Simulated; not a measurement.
Runs of the program on ZrO2. Symmetry: P4_2/nmc, No. 137, tetragonal system. Conventional cell: a = 3.596 Å, b = 3.596 Å, c = 5.177 Å, α = 90.00°, β = 90.00°, γ = 90.00°. Zr (site symmetry -4m2) has 8 O at 2.08 to 2.37 Å as nearest neighbours. O (site symmetry 2mm) is surrounded by 4 Zr at 2.08 to 2.37 Å.

```tsv
task	level	spin	cell	k mesh	cutoff (eV)	smearing	points for each segment of the path	gap on the mesh (eV)	pressure (GPa)	relaxed volume (Å³/atom)	largest force (eV/Å)
single point	PBE	off	as given	7 × 7 × 5	420	gaussian 0.014 eV	-	4.02	5.3	-	0.04
relaxation of cell and atoms	PBE+D4	off	relaxed	7 × 7 × 5	420	fermi-dirac 0.05 eV	-	(c)	0.0	(a)	-
single point	PBE	off	as given	7 × 7 × 5	420	gaussian 0.013 eV	-	4.02	5.3	-	0.04
relaxation of cell and atoms	PBEsol+D4	off	relaxed	7 × 7 × 5	420	fermi-dirac 0.05 eV	-	4.01	0.0	10.97	-
relaxation of cell and atoms	PBEsol+D3(BJ)	off	relaxed	7 × 7 × 5	420	fermi-dirac 0.05 eV	-	4.01	0.0	10.87	-
relaxation of cell and atoms	PBE+D3(BJ)	off	relaxed	7 × 7 × 5	420	fermi-dirac 0.05 eV	-	4.06	0.0	11.29	-
band structure	r2SCAN	SOC, no magnetisation	as given	5 × 5 × 4	500	fermi-dirac 0.05 eV	14	4.56	(b)	-	0.06
```

Alike in all rows: potentials or basis built-in PAW.

Problem. Fill in the values left out.

Solution. (a) 11.33; (b) 1.5; (c) 4.07.

Caveats: odd divisions of the mesh miss points on the zone boundary, where band edges often lie, so the gap on the mesh can be too wide (some runs); the plane-wave basis is chosen anew once the cell has moved, so the energies of steps on either side of that aren't comparable (some runs); the PAW data sets come from PBE, with cores solved anew for the run's functional, which leaves a small shift of forces and pressure (some runs).

A k mesh can miss the band edges, and rows without SOC leave out spin-orbit coupling on Zr.

Wall times with 6 atoms in the input: PBE single point (2 runs), 3.3 to 3.5 s each; PBE+D3(BJ) cell relaxation, 4.4 s; PBEsol+D3(BJ) cell relaxation, 4.8 s; PBE+D4 cell relaxation, 5.1 s; PBEsol+D4 cell relaxation, 5.5 s; r2SCAN band structure with spin-orbit coupling, 3.2 min. They ran on 2 threads of AMD EPYC 9R45 (Zen 5) or Intel Xeon at 2.5 GHz (Skylake/Cascade Lake). Each time covers all that its run computed. The hosts were shared, and the program was a development build.
